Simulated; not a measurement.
# TiAu (P-6m2): equation of state

How stiff is TiAu in PBEsol, and what volume does it want? The cell is scaled to several volumes.

All numbers are computed with an electronic-structure code; they aren't measurements. Logs are shortened: lines on timing, memory, paths and dates and some standing lists are left out, and cuts for length are marked.

**1. Starting point**

The structure is hexagonal, space group P-6m2 (No. 187). The conventional cell has a = 2.986 Å, b = 2.986 Å, c = 4.554 Å, α = 90.00°, β = 90.00°, γ = 120.00°. Au (site symmetry -6m2) is surrounded by 6 Ti at 2.86 Å and 6 Au at 2.99 Å. Ti (site symmetry -6m2) is surrounded by 6 Au at 2.86 Å and 6 Ti at 2.99 Å.

Measurements of this composition are mostly on another form, of space group No. 51.

**2. Single point, PBEsol, 16.53 Å³/atom (volume scaled by 0.94)**

input.yaml

```yaml
crystal:
  lattice:
    - [2.9255103325, 0.0, 0.0]
    - [-1.4627551662, 2.533566267, 0.0]
    - [0.0, 0.0, 4.4610527716]
  atoms:
    - { symbol: Au, position: [0.3333333333, 0.6666666667, 0.5] }
    - { symbol: Ti, position: [0.0, 0.0, 0.0] }
hamiltonian:
  xc: pbesol
  pseudopotentials: { kind: paw }
kpoints:
  mp_grid: { grid: [10, 10, 6] }
scf:
  occupations: { method: fermi_dirac, width: 0.05 }
output:
  forces: true
  stress: true
  eigenvalues: true
```

Potentials or basis: built-in PAW.

On the command line:

```
> dft run input.yaml --threads 2 --pin off --max-ram 5632MiB --backend cpu --events-out ev --progress --plain --runs-dir out
```

What it wrote:

```text
Warning: RAYON_NUM_THREADS=2 ignored (pool sized by the plan → 2); use --threads N
Engine: dft, aarch64-unknown-linux-gnu
Pseudopotentials: kind: paw
Pseudopotential: Au, paw, valence charge 19, recommended cutoff 420 eV (normal), Au.paw
Pseudopotential: Ti, paw, valence charge 12, recommended cutoff 420 eV (normal), Ti.paw
Functional definition: PBEsol
  exchange = pbesol_x
  correlation = pbesol_c
Crystal: 2 atoms, lattice volume = 33.065 Å³
Basis set: ecut = 420 eV, 627 PW (Γ), exchange–correlation on 40×40×60 points (8 copies of the dense FFT grid, shifted against one another)
Bands: 20, of which v1, the nominal top of the filled ones, is band 16 counted from 1 (15 counted from 0)
Symmetry: 12 space group operations
Space group: P-6m2 (ITA 187), of the structure as read, at distance tolerance 3.2e-5 Å
k-points: 56 of 600 (time reversal used)
Non-local potential: Au, projectors of the file, l = 0: 3, l = 1: 2, l = 2: 2, l = 3: 1
Non-local potential: Ti, projectors of the file, l = 0: 3, l = 1: 2, l = 2: 3, l = 3: 1
PAW form: soft (Blöchl's): semilocal exchange-correlation on the pseudo side does not see the compensation charge
PAW frozen core: Au, regenerated for the run's functional, and the local potential with it (the file was generated under x = pbe(κ = 0.804, μ = 0.2195149727645171), c = pbe(β = 0.06672455060314922))
PAW frozen core: Ti, regenerated for the run's functional, and the local potential with it (the file was generated under x = pbe(κ = 0.804, μ = 0.2195149727645171), c = pbe(β = 0.06672455060314922))
PAW one-centre angular grid: Au, 590 points (default); XC on 64 Gauss nodes
PAW one-centre angular grid: Ti, 590 points (default); XC on 64 Gauss nodes
Initial density: superposition of atomic densities (neutral atoms: chi_scale 0, normalization atom), corrected by the library's trained network
Initial wavefunctions: pseudopotential atomic-orbital guess
Functional: x = pbesol(κ = 0.804, μ = 0.12345679012345678), c = pbesol(β = 0.046)
SCF iter   1: F=—  HF=-15481.367515 eV  |F-HF|=—  |Δ(HF+E_count)|=         —  Δρ=9.28e-3  dr2=3.78e-2  ethr=1.77e-3  ⟨swp⟩=4.1  Hψ=4286  notcnv=0
preconditioner: auto → none  [metal: Δε(μ)=0.016 eV  Ē_g=6.374 eV  σ=0.050 eV  W_gap=0.08  n_scr=8 (ndim 8)  ℏωp=25.0 eV  f_vac=0.000  D(μ)=3.07/eV (n_scr^D=34)  sad-step TF]
SCF iter   2: F=—  HF=-15481.365771 eV  |F-HF|=—  |Δ(HF+E_count)|=   1.74e-3  Δρ=6.40e-3  dr2=2.50e-2  ethr=1.22e-4  ⟨swp⟩=1.1  Hψ=1572  notcnv=0
SCF iter   3: F=—  HF=-15481.361930 eV  |F-HF|=—  |Δ(HF+E_count)|=   3.84e-3  Δρ=1.30e-3  dr2=4.56e-4  ethr=8.05e-5  ⟨swp⟩=2.0  Hψ=1441  notcnv=0
SCF iter   4: F=—  HF=-15481.361831 eV  |F-HF|=—  |Δ(HF+E_count)|=   9.88e-5  Δρ=4.51e-4  dr2=7.07e-5  ethr=1.47e-6  ⟨swp⟩=2.0  Hψ=1943  notcnv=0
SCF iter   5: F=—  HF=-15481.361827 eV  |F-HF|=—  |Δ(HF+E_count)|=   4.07e-6  Δρ=1.55e-4  dr2=7.32e-6  ethr=2.28e-7  ⟨swp⟩=2.5  Hψ=1452  notcnv=0
SCF iter   6: F=—  HF=-15481.361826 eV  |F-HF|=—  |Δ(HF+E_count)|=   1.76e-6  Δρ=2.55e-5  dr2=2.11e-7  ethr=2.36e-8  ⟨swp⟩=2.0  Hψ=1397  notcnv=0
SCF iter   7: F=-15481.361826 eV  HF=-15481.361826 eV  |F-HF|=3.77e-9  |Δ(HF+E_count)|=   3.18e-8  Δρ=4.58e-6  dr2=4.88e-9  ethr=3.23e-10  ⟨swp⟩=4.6  Hψ=3951  notcnv=0
SCF 1 converged in 7 iterations: F = -15481.361826 eV  dr2 = 4.88e-9
SCF converged after 7 iterations
Free energy (F): -15481.361826 eV
Harris-Foulkes:  -15481.361826 eV  (|F-HF|=3.77e-9)
Internal energy: -15481.336326 eV  (E = F + TS)
E sigma→0 (E₀):  -15481.349076 eV
Entropy (-TS):   -0.025499 eV (-12.750 meV/atom)
Fermi energy:    17.919624 eV
--- Per-component energies (eV) ---
  E_band       = -375.591122
  E_kinetic    = 877.828888
  E_local      = -2646.596658  (includes V_loc(G=0)·N_el)
  E_nonlocal   = 84.598051
  E_hartree    = 1119.532672
  E_xc         = -324.705409
  E_vxc        = -398.018288  (∫ρ·V_xc dr)
  E_paw        = -10586.928409  (= ΣΔE_a)
  E_vpaw       = -532.467753  (= ΣTr[D̂ρ^β])
  E_aug_tail   = 0.001496  (compensation charges beyond the density's cutoff)
  E_ewald      = -4005.515820
  E_core_change = 0.448863  (= ΣΔE_core)
  E_smearing   = -0.025499  (= −TS)
  E_closure    = 0.000000  (closes the sum)
  Σ components = -15481.361826   (vs F -15481.361826, Δ=0.00e0)
--- Forces (eV/Å), atoms counted from 1 ---
  atom   1  Au     0.00000000     0.00000000    -0.00000000
  atom   2  Ti     0.00000000     0.00000000    -0.00000000
  max |Σ_I F_I| component: 1.57e-16 eV/Å
--- Stress (GPa, compression-positive) ---
        0.196575       0.000000      -0.000000
        0.000000       0.196575       0.000000
       -0.000000       0.000000       2.522101
  P = ⅓ Tr σ = 0.9718 GPa (9.718 kbar)
--- Band table (eV; the first three rows and the last of 56) ---
  k-point 0: bands = ["-88.3413", "-39.7904", "-39.6059", "-39.6059", "-38.7268", "-15.2022", "-14.7765", "-14.7765", "8.8025", "11.4736", "12.9309", "12.9309", "14.0195", "14.0195", "16.9592", "17.9799", "18.7900", "18.7900", "20.3087", "20.3087"]
  k-point 1: bands = ["-88.3413", "-39.7937", "-39.6059", "-39.6059", "-38.7231", "-15.2069", "-14.7765", "-14.7765", "8.9917", "11.5923", "12.9128", "12.9128", "14.0119", "14.0119", "16.1083", "17.9120", "18.8508", "18.8508", "20.3213", "20.3213"]
  k-point 2: bands = ["-88.3413", "-39.8002", "-39.6059", "-39.6059", "-38.7156", "-15.2163", "-14.7767", "-14.7767", "9.4148", "12.0156", "12.8804", "12.8804", "13.9906", "13.9906", "14.4542", "17.7869", "19.0026", "19.0026", "20.3148", "20.3148"]
  k-point 55: bands = ["-88.3343", "-39.7717", "-39.7178", "-39.6914", "-38.6408", "-15.1594", "-15.1239", "-15.0664", "12.0567", "12.4887", "12.6220", "12.9065", "13.0807", "17.2277", "17.2356", "17.7872", "18.2705", "20.2191", "21.6373", "23.7152"]
```

Wall time 2.5 s (2 threads of Arm Neoverse V1, shared host); peak memory 0.33 GiB.

What came out:

```yaml
Free_energy: -15481.3618 eV
Pressure: 1.0 GPa
Band_gap_on_the_k_mesh: none (metal or under the smearing width)
```

Caveat: the PAW data sets come from PBE, with cores solved anew for the run's functional, which leaves a small shift of forces and pressure.

**3. Single point, PBEsol, 16.88 Å³/atom (volume scaled by 0.96)**

Changes to input.yaml since step 2:

```diff
@@ -2,5 +2,5 @@
   lattice:
-    - [2.9255103325, 0.0, 0.0]
-    - [-1.4627551662, 2.533566267, 0.0]
-    - [0.0, 0.0, 4.4610527716]
+    - [2.9461131967, 0.0, 0.0]
+    - [-1.4730565984, 2.5514088708, 0.0]
+    - [0.0, 0.0, 4.4924696713]
   atoms:
@@ -19 +19,5 @@
   eigenvalues: true
+  write_density: true
+  write_potential: true
+  elf: true
+  volumetric_format: npy
```

Potentials or basis: built-in PAW.

On the command line:

```
> dft run input.yaml --threads 2 --pin off --max-ram 5632MiB --backend cpu --events-out ev --progress --plain --runs-dir out
```

It took 3.2 s on 2 threads of Arm Neoverse V1, shared host; peak memory 0.34 GiB.

It converged, with:

```yaml
Free_energy: -15481.3592 eV
Pressure: -2.1 GPa
Band_gap_on_the_k_mesh: none (metal or under the smearing width)
```

Caveat: the PAW data sets come from PBE, with cores solved anew for the run's functional, which leaves a small shift of forces and pressure.

**4. Single point, PBEsol, 17.24 Å³/atom (volume scaled by 0.98)**

input.yaml

```yaml
crystal:
  lattice:
    - [2.9664318609, 0.0, 0.0]
    - [-1.4832159304, 2.5690053501, 0.0]
    - [0.0, 0.0, 4.5234531999]
  atoms:
    - { symbol: Au, position: [0.3333333333, 0.6666666667, 0.5] }
    - { symbol: Ti, position: [0.0, 0.0, 0.0] }
hamiltonian:
  xc: pbesol
  pseudopotentials: { kind: paw }
kpoints:
  mp_grid: { grid: [10, 10, 6] }
scf:
  occupations: { method: fermi_dirac, width: 0.05 }
output:
  forces: true
  stress: true
  eigenvalues: true
```

On the command line:

```
> dft run input.yaml --threads 2 --pin off --max-ram 5632MiB --backend cpu --events-out ev --progress --plain --runs-dir out
```

Wall time 2.8 s (2 threads of Arm Neoverse V1, shared host); peak memory 0.33 GiB.

The run converged. Its results:

```yaml
Free_energy: -15481.3437 eV
Pressure: -4.9 GPa
Band_gap_on_the_k_mesh: none (metal or under the smearing width)
```

Caveat: the PAW data sets come from PBE, with cores solved anew for the run's functional, which leaves a small shift of forces and pressure.

**5. Single point, PBEsol, 17.59 Å³/atom**

Changes to input.yaml since step 4:

```diff
@@ -2,5 +2,5 @@
   lattice:
-    - [2.9664318609, 0.0, 0.0]
-    - [-1.4832159304, 2.5690053501, 0.0]
-    - [0.0, 0.0, 4.5234531999]
+    - [2.9864759274, 0.0, 0.0]
+    - [-1.4932379637, 2.5863640209, 0.0]
+    - [0.0, 0.0, 4.554018]
   atoms:
```

On the command line:

```
> dft run input.yaml --threads 2 --pin off --max-ram 5632MiB --backend cpu --events-out ev --progress --plain --runs-dir out
```

Run time: 2.7 s. Hardware: 2 threads of Arm Neoverse V1, shared host; peak memory 0.34 GiB.

It converged, with:

- Free energy: -15481.3170 eV
- Pressure: -7.3 GPa
- Band gap on the k mesh: none (metal or under the smearing width)

Caveat: the PAW data sets come from PBE, with cores solved anew for the run's functional, which leaves a small shift of forces and pressure.

**6. Single point, PBEsol, 17.94 Å³/atom (volume scaled by 1.02)**

Changes to input.yaml since step 5:

```diff
@@ -2,5 +2,5 @@
   lattice:
-    - [2.9864759274, 0.0, 0.0]
-    - [-1.4932379637, 2.5863640209, 0.0]
-    - [0.0, 0.0, 4.554018]
+    - [3.0062544901, 0.0, 0.0]
+    - [-1.503127245, 2.6034927586, 0.0]
+    - [0.0, 0.0, 4.5841779385]
   atoms:
@@ -19 +19,5 @@
   eigenvalues: true
+  write_density: true
+  write_potential: true
+  elf: true
+  volumetric_format: npy
```

Potentials or basis: built-in PAW.

On the command line:

```
> dft run input.yaml --threads 2 --pin off --max-ram 5632MiB --backend cpu --events-out ev --progress --plain --runs-dir out
```

Wall time 3.1 s (2 threads of Arm Neoverse V1, shared host); peak memory 0.35 GiB.

It converged, with:

```yaml
Free_energy: -15481.2803 eV
Pressure: -9.4 GPa
Band_gap_on_the_k_mesh: none (metal or under the smearing width)
```

Caveat: the PAW data sets come from PBE, with cores solved anew for the run's functional, which leaves a small shift of forces and pressure.

**7. Single point, PBEsol, 18.29 Å³/atom (volume scaled by 1.04)**

input.yaml

```yaml
crystal:
  lattice:
    - [3.0257761701, 0.0, 0.0]
    - [-1.5128880851, 2.6203990295, 0.0]
    - [0.0, 0.0, 4.6139461619]
  atoms:
    - { symbol: Au, position: [0.3333333333, 0.6666666667, 0.5] }
    - { symbol: Ti, position: [0.0, 0.0, 0.0] }
hamiltonian:
  xc: pbesol
  pseudopotentials: { kind: paw }
kpoints:
  mp_grid: { grid: [10, 10, 6] }
scf:
  occupations: { method: fermi_dirac, width: 0.05 }
output:
  forces: true
  stress: true
  eigenvalues: true
```

On the command line:

```
> dft run input.yaml --threads 2 --pin off --max-ram 5632MiB --backend cpu --events-out ev --progress --plain --runs-dir out
```

It took 3 s on 2 threads of Arm Neoverse V1, shared host; peak memory 0.35 GiB.

It converged, with:

```
Free energy            : -15481.2349 eV
Pressure               : -11.3 GPa
Band gap on the k mesh : none (metal or under the smearing width)
```

Caveat: the PAW data sets come from PBE, with cores solved anew for the run's functional, which leaves a small shift of forces and pressure.

**8. Single point, PBEsol, 18.64 Å³/atom (volume scaled by 1.06)**

Changes to input.yaml since step 7:

```diff
@@ -2,5 +2,5 @@
   lattice:
-    - [3.0257761701, 0.0, 0.0]
-    - [-1.5128880851, 2.6203990295, 0.0]
-    - [0.0, 0.0, 4.6139461619]
+    - [3.0450491494, 0.0, 0.0]
+    - [-1.5225245747, 2.6370899192, 0.0]
+    - [0.0, 0.0, 4.6433351463]
   atoms:
```

On the command line:

```
> dft run input.yaml --threads 2 --pin off --max-ram 5632MiB --backend cpu --events-out ev --progress --plain --runs-dir out
```

Run time: 3.5 s. Hardware: 2 threads of Arm Neoverse V1, shared host; peak memory 0.35 GiB.

Results (log left out):

```yaml
Free_energy: -15481.1818 eV
Pressure: -12.9 GPa
Band_gap_on_the_k_mesh: none (metal or under the smearing width)
```

Caveat: the PAW data sets come from PBE, with cores solved anew for the run's functional, which leaves a small shift of forces and pressure.

**9. Equation of state, PBEsol**

Potentials or basis: built-in PAW.

This step only gathers the single runs of the series.

Results:

| Quantity | Value |
| --- | --- |
| Equilibrium volume | 16.64 Å³/atom |
| Bulk modulus at fixed shape and positions | 150 GPa |
| Pressure derivative of the bulk modulus | 4.9 |

Energy against volume, from the lowest point:
```csv
volume (Å³/atom),energy (meV/atom)
16.533,0.00
16.884,1.34
17.236,9.06
17.588,22.42
17.940,40.75
18.291,63.45
18.643,90.01
```

Caveat: the cell was scaled at fixed shape and fractional positions, which overstates the stiffness of a crystal with free parameters, most of all of layers and chains. Spin-orbit coupling is left out, which matters for the levels of Au.
